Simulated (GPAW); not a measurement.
# CdS (Hawleyite) (F-43m) in GPAW: equation of state with r2SCAN

Aim: the equation of state of CdS (Hawleyite) with r2SCAN.

Everything below comes from runs of GPAW 26.7.0. Logs are shortened: lines on timing, memory, paths and dates and some standing lists are left out, and cuts for length are marked. The log counts tension as positive stress, the text compression.

**1. The structure**

The structure is cubic, space group F-43m (No. 216). Conventional cell: a = 5.833 Å, b = 5.833 Å, c = 5.833 Å, α = 90.00°, β = 90.00°, γ = 90.00°. Cd (site symmetry -43m) has 4 S at 2.53 Å as nearest neighbours. Around S (site symmetry -43m) lie 4 Cd at 2.53 Å.

**2. Equation of state, r2SCAN**

Contents of run.py:

```python
from ase import Atoms
from ase.eos import EquationOfState
from ase.io import Trajectory
from ase.units import GPa
from gpaw import GPAW, PW

atoms = Atoms(['Cd', 'S'],
              cell=[[0.0, 2.9165, 2.9165],
                    [2.9165, 0.0, 2.9165],
                    [2.9165, 2.9165, 0.0]],
              scaled_positions=[[0.0, 0.0, 0.0],
                                [0.75, 0.75, 0.75]],
              pbc=True)

traj = Trajectory('eos.traj', 'w')
volumes, energies = [], []
for x in [0.94, 0.96, 0.98, 1.0, 1.02, 1.04, 1.06]:
    a = atoms.copy()
    a.set_cell(atoms.cell * x**(1 / 3), scale_atoms=True)
    calc = GPAW(mode=PW(600),
                xc='MGGA_X_R2SCAN+MGGA_C_R2SCAN',
                kpts={'size': (8, 8, 8), 'gamma': True},
                occupations={'name': 'fermi-dirac', 'width': 0.05},
                nbands=18,
                convergence={'density': 1e-05, 'energy': 1e-05},
                maxiter=150,
                txt=f'eos-{x:.2f}.txt')
    a.calc = calc
    energies.append(a.get_potential_energy(force_consistent=True))
    volumes.append(a.get_volume())
    p = -a.get_stress()[:3].mean() / GPa
    calc.write(f'eos-{x:.2f}.gpw')
    traj.write(a)
    print(f'{x:.2f} {volumes[-1]:10.4f} A^3 {energies[-1]:14.6f} eV {p:9.3f} GPa', flush=True)

v0, e0, B = EquationOfState(volumes, energies, eos='birchmurnaghan').fit()
print(f'V0 = {v0:.4f} A^3, E0 = {e0:.6f} eV, B0 = {B / GPa:.2f} GPa')
```

Potentials or basis: GPAW PAW data sets (gpaw-data 1.2.1), pw.

The run is started by

```
$ OMP_NUM_THREADS=1 python run.py
```

Log:

```text
__  _  _
 | _ |_)|_||  |
 |__||  | ||/\| - 26.7.0

Input parameters:
  mode=PW(ecut=600.0),
  convergence={'density': 1e-05, 'energy': 1e-05},
  kpts=MonkhorstPack(size=(8, 8, 8), gamma=True),
  maxiter=150,
  nbands=18,
  occupations=Occupations(name='fermi-dirac', width=0.05),
  xc=XC(name='MGGA_X_R2SCAN+MGGA_C_R2SCAN')

Diagonalizing LCAO Hamiltonian
Converting LCAO to pw mode

                    S

       Cd

Atoms  # Å, Bohr magnetons
|   | symbol |        x |        y |        z |    initial magnetic moments |
|---|--------|----------|----------|----------|-----------------------------|
| 0 |     Cd | 0.000000 | 0.000000 | 0.000000 | ( 0.0000,  0.0000,  0.0000) |
| 1 |      S | 4.285444 | 4.285444 | 4.285444 | ( 0.0000,  0.0000,  0.0000) |

Unit cell  # Å
| periodic |        x |        y |        z |  lengths |    angles |
|----------|----------|----------|----------|----------|-----------|
|      yes | 0.000000 | 2.856963 | 2.856963 | 4.040356 | 60.000000 |
|      yes | 2.856963 | 0.000000 | 2.856963 | 4.040356 | 60.000000 |
|      yes | 2.856963 | 2.856963 | 0.000000 | 4.040356 | 60.000000 |

Number of symmetries: 24
Symmetry operations  # r_c * U_cc + t_c -> r_c
|    | kind |            matrix            |
|----|------|------------------------------|
|  0 |  E   |  1, 0, 0,  0, 1, 0,  0, 0, 1 |
|  1 |  σ   |  1, 0, 0,  0, 0, 1,  0, 1, 0 |
|  2 |  σ   |  1, 0,-1,  0, 1,-1,  0, 0,-1 |
|  3 |  C3  |  1, 0,-1,  0, 0,-1,  0, 1,-1 |
|  4 |  C3  |  1,-1, 0,  0,-1, 1,  0,-1, 0 |
|  5 |  σ   |  1,-1, 0,  0,-1, 0,  0,-1, 1 |
|  6 |  σ   |  0, 1, 0,  1, 0, 0,  0, 0, 1 |
|  7 |  C3  |  0, 1, 0,  0, 0, 1,  1, 0, 0 |
|  8 |  C2  |  0, 1,-1,  1, 0,-1,  0, 0,-1 |
|  9 |  S4  |  0, 1,-1,  0, 0,-1,  1, 0,-1 |
| 10 |  C3  |  0, 0, 1,  1, 0, 0,  0, 1, 0 |
| 11 |  σ   |  0, 0, 1,  0, 1, 0,  1, 0, 0 |
| 12 |  S4  |  0, 0,-1,  1, 0,-1,  0, 1,-1 |
| 13 |  C3  |  0, 0,-1,  0, 1,-1,  1, 0,-1 |
| 14 |  S4  |  0,-1, 1,  1,-1, 0,  0,-1, 0 |
| 15 |  C2  |  0,-1, 1,  0,-1, 0,  1,-1, 0 |
| 16 |  C3  |  0,-1, 0,  1,-1, 0,  0,-1, 1 |
| 17 |  S4  |  0,-1, 0,  0,-1, 1,  1,-1, 0 |
| 18 |  S4  | -1, 1, 0, -1, 0, 1, -1, 0, 0 |
| 19 |  C3  | -1, 1, 0, -1, 0, 0, -1, 0, 1 |
| 20 |  C3  | -1, 0, 1, -1, 1, 0, -1, 0, 0 |
| 21 |  S4  | -1, 0, 1, -1, 0, 0, -1, 1, 0 |
| 22 |  σ   | -1, 0, 0, -1, 1, 0, -1, 0, 1 |
| 23 |  C2  | -1, 0, 0, -1, 0, 1, -1, 1, 0 |

BZ-sampling:
  Number of BZ points: 512
  Number of IBZ points: 29

  Monkhorst-Pack size: [8, 8, 8]
  Monkhorst-Pack shift: [0.0625, 0.0625, 0.0625]

K-points  # in reciprocal-cell coordinates
|     |                                coordinates |     weight |
|-----|--------------------------------------------|------------|
|   0 | (  0.00000000,   0.00000000,   0.00000000) | 0.00195312 |
|   1 | (  0.12500000,   0.12500000,   0.00000000) | 0.01171875 |
|   2 | (  0.12500000,   0.12500000,   0.12500000) | 0.01562500 |
|   3 | (  0.25000000,   0.12500000,   0.12500000) | 0.02343750 |
|   4 | (  0.25000000,   0.25000000,   0.00000000) | 0.01171875 |
|   5 | (  0.25000000,   0.25000000,   0.12500000) | 0.04687500 |
|   6 | (  0.25000000,   0.25000000,   0.25000000) | 0.01562500 |
|   7 | (  0.37500000,   0.25000000,  -0.37500000) | 0.04687500 |
|   8 | (  0.37500000,   0.25000000,   0.12500000) | 0.04687500 |
|   9 | (  0.37500000,   0.25000000,   0.25000000) | 0.04687500 |
| ... |                                            |            |
|  28 | (  0.50000000,   0.50000000,   0.50000000) | 0.00781250 |

Plane wave coefficients: 1588
Cutoff: 600.0 eV

Spin-components: 1 (collinear spins)
Bands:           18
Projectors:      11
Spin-degeneracy: 2
Datatype:        complex128

Parallelization:
  kpt:    1
  domain: 1
  band:   1

Density:
  Valence electrons: 18.0
  Components: 1
  Grid points: [24 24 24]
  Charge: 0.0  # |e|

Potential:
  Grid points: [24 24 24]

species:
  Cd:
    name:    Cadmium
    Z:       48.0
    valence: 12
    core:    36
    charge:  0.0  # [|e|]
    compensation charges:
      type: gauss
      rc: 0.38  # [Å]
      lmax: 2
    cutoffs:
      filter: 2.12  # [Å]
      core: 2.62  # [Å]
    projectors
    | kind |    occ | energy [eV] | rcut [Å] |
    |------|--------|-------------|----------|
    |   5s |  2.000 |      -5.655 |    1.191 |
    |   5p |  0.000 |      -1.186 |    1.228 |
    |   4d | 10.000 |     -11.739 |    1.164 |
    |    s |        |      21.556 |    1.191 |
    |    p |        |      26.026 |    1.228 |
    |    d |        |      15.473 |    1.164 |

    Using partial waves for Cd as LCAO basis

  S:
    name:    Sulfur
    Z:       16.0
    valence: 6
    core:    10
    charge:  0.0  # [|e|]
    compensation charges:
      type: gauss
      rc: 0.24  # [Å]
      lmax: 2
    cutoffs:
      filter: 1.77  # [Å]
      core: 1.66  # [Å]
    projectors
    | kind |    occ | energy [eV] | rcut [Å] |
    |------|--------|-------------|----------|
    |   3s |  2.000 |     -17.254 |    0.974 |
    |   3p |  4.000 |      -7.008 |    0.979 |
    |    s |        |       9.957 |    0.974 |
    |    p |        |      20.203 |    0.979 |
    |    d |        |       0.000 |    0.900 |

    Using partial waves for S as LCAO basis

Reference energy: -163030.738234  # eV

eigensolver:
  PPCG
  Converge bands: occupied
  niter=2

density mixing:
  MSR1-Mixer
  Pratt-step length: 0.05
  Maximum mixing coefficient: 0.75
  Old densities: 10
  SVD Regularization: 0.005
  Good broyden scale: 1.0
  Trust region scale: 1.0
  Backstep threshold: 4.0
  History deletion threshold: 6.0
  Fourier metric: weight=20.0, sigma=0.015

occupation numbers:
  Fermi-Dirac:
    width: 0.0500  # eV

poisson solver:
  ecut: 4800.0  # eV

xc functional:
  name: MGGA_X_R2SCAN+MGGA_C_R2SCAN with 2 nearest neighbor stencil

convergence criteria:
[... 6 lines left out ...]
|iter     | |      energy | eigst |  dens |
|---------|-|-------------|-------|-------|
|iter:   1| |  -27.003715 | -0.25 |       |
|iter:   2| |  -24.511646 | -1.25 | -1.18 |
|iter:   3| |  -31.686176 | -0.66 | -1.15 |
|iter:   4| |  -24.651912 | -0.82 | -0.50 |
|iter:   5| |  -24.267238 | -1.98 | -1.19 |
|iter:   6| |  -24.264016 | -3.25 | -1.94 |
|iter:   7| |  -24.264340 | -4.68 | -2.55 |
|iter:   8| |  -24.264385 | -5.48 | -3.04 |
|iter:   9| |  -24.264386c| -7.14 | -4.26 |
|iter:  10| |  -24.264386c| -7.50c| -4.76 |
|iter:  11| |  -24.264386c| -7.93c| -5.10c|

Converged in 11 steps
Energy contributions relative to reference atoms: (reference = -163030.738234)

Energy contributions:
  Kinetic:          29.931689
  Coulomb:         -26.208967
  Zero:             -0.045163
  External:          0.000000
  Xc:              -27.941945
  Entropy:          -0.000000
  Spinorbit:         0.000000
  ----------------------------
  Free energy:     -24.264386
  Extrapolated:    -24.264386

dipole moment: (-15.914880, -15.914880, -15.914880)  # |e|*Ang

Fermi level: 4.929
Eigenvalues  # (at kpt = [0.000, 0.000, 0.000])
| band index |      eig [eV] | occ [0-2] |
|------------|---------------|-----------|
|          0 |        -9.268 |     2.000 |
|          1 |        -4.159 |     2.000 |
|          2 |        -4.159 |     2.000 |
|          3 |        -4.159 |     2.000 |
|          4 |        -3.532 |     2.000 |
|          5 |        -3.532 |     2.000 |
[... 10 lines left out ...]
|         16 |        18.077 |     0.000 |
|         17 |        18.077 |     0.000 |

Gap: 1.692 eV
Transition (v -> c):
  (s=0, k=0, n=8, [0.00, 0.00, 0.00]) -> (s=0, k=0, n=9, [0.00, 0.00, 0.00])
No difference between direct/indirect transitions

Stress tensor  # eV/Ang^3
|         x |         y |         z |
|-----------|-----------|-----------|
| -0.038140 |  0.000000 |  0.000000 |
|  0.000000 | -0.038140 |  0.000000 |
|  0.000000 |  0.000000 | -0.038140 |

# Writing to eos-0.94.gpw (mode='')
```

Wall time 6.9 min (1 thread of Arm Neoverse V2, shared host); peak memory 0.88 GiB.

Results:

```yaml
Equilibrium_volume: "25.36 Å³/atom (rough: see the caveat)"
Bulk_modulus: 61 GPa (rough)
```

Energy against volume, from the lowest point:
| volume (Å³/atom) | energy (meV/atom) |
| --- | --- |
| 23.319 | 36.37 |
| 23.815 | 20.04 |
| 24.312 | 8.87 |
| 24.808 | 2.34 |
| 25.304 | 0.00 |
| 25.800 | 1.37 |
| 26.296 | 6.13 |

Caveat: the PAW data sets were made with another functional, which shifts forces and pressure a little.
